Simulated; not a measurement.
Input deck for the program, then the block of the output on the nuclei.

The cell is a Materials Project structure (computed, not necessarily an observed phase).

```yaml
crystal:
  lattice:
    - [7.29643637, -3.01172773, 0.0]
    - [7.29643637, 3.01172773, 0.0]
    - [0.0, 0.0, 6.02245143]
  atoms:
    - { symbol: Ba, position: [0.14145944, 0.14145944, 0.5] }
    - { symbol: Ba, position: [0.64145944, 0.64145944, 0.0] }
    - { symbol: Ba, position: [0.85854056, 0.85854056, 0.5] }
    - { symbol: Ba, position: [0.35854056, 0.35854056, 0.0] }
    - { symbol: H, position: [0.49945195, 0.00054805, 0.75] }
    - { symbol: H, position: [0.00054805, 0.49945195, 0.25] }
    - { symbol: H, position: [0.50054805, 0.99945195, 0.25] }
    - { symbol: H, position: [0.99945195, 0.50054805, 0.75] }
    - { symbol: H, position: [0.3865431, 0.3865431, 0.5] }
    - { symbol: H, position: [0.8865431, 0.8865431, 0.0] }
    - { symbol: H, position: [0.6134569, 0.6134569, 0.5] }
    - { symbol: H, position: [0.1134569, 0.1134569, 0.0] }
    - { symbol: H, position: [0.69650851, 0.30349149, 0.69437429] }
    - { symbol: H, position: [0.30349149, 0.69650851, 0.30562571] }
    - { symbol: H, position: [0.80349149, 0.19650851, 0.19437429] }
    - { symbol: H, position: [0.19650851, 0.80349149, 0.80562571] }
    - { symbol: Pt, position: [0.5, 0.5, 0.5] }
    - { symbol: Pt, position: [0.0, 0.0, 0.0] }
kpoints:
  mp_grid: { grid: [6, 6, 5] }
scf:
  occupations: { method: fermi_dirac, width: 0.05 }
hamiltonian:
  xc: r2scan
  pseudopotentials: { kind: paw }
output:
  forces: true
  stress: true
  populations: true
  efg:
    quadrupole_moments_barn: { Ba: 0.236, H: 0.00285783 }
    contact_densities: true
```

```sh
dft run input.yaml --threads 1 --pin off --max-ram 2560MiB --backend cpu --events-out ev --progress --plain --runs-dir out
```

Of the output, the block on the nuclei alone is shown; the set-up, the SCF iterations, energies, forces and stress are cut. One atom of each set with nearly equal values is shown.

```
--- PAW observables at the nuclei: V_zz in 10²¹ V/m², potentials from the cell's mean, atoms counted from 1 ---
  atom   1  Ba V_zz =    +1.445350   η = 0.0795   by run symmetry: allowed   C_q = +8.2478 MHz
            electrostatic potential = -9621.939509 V   contact ρ = 2064271.455333 e/Å³
  atom   5  H  V_zz =    +0.030306   η = 0.0055   by run symmetry: allowed   C_q = +0.0021 MHz
            electrostatic potential = -46.583832 V   contact ρ = 2.775585 e/Å³
  atom   9  H  V_zz =    +1.146427   η = 0.0282   by run symmetry: allowed   C_q = +0.0792 MHz
            electrostatic potential = -44.628440 V   contact ρ = 2.777197 e/Å³
  atom  13  H  V_zz =    +0.992527   η = 0.0499   by run symmetry: allowed   C_q = +0.0686 MHz
            electrostatic potential = -44.409899 V   contact ρ = 2.735891 e/Å³
  atom  17  Pt V_zz =   +62.688315   η = 0.0778   by run symmetry: allowed
            electrostatic potential = -16111.107549 V   contact ρ = 12079325.260586 e/Å³
```

The run took 2.2 min of wall time (2.2 min of CPU time) and 1.5 GiB at its peak, on 1 thread of Arm Neoverse V1 (aarch64; 8 cores open to the job, memory cap 2.5 GiB, no GPU), a shared host with a load of 0.3 a core.

Spin–orbit coupling is left out, which by the program's warning shifts gradients at and beside heavy atoms such as Pt by some per cent, and by up to a factor of two. With these PAW files V_zz is typically within 2 to 3 % of all-electron values, but misses above 10 % occur on Pt.
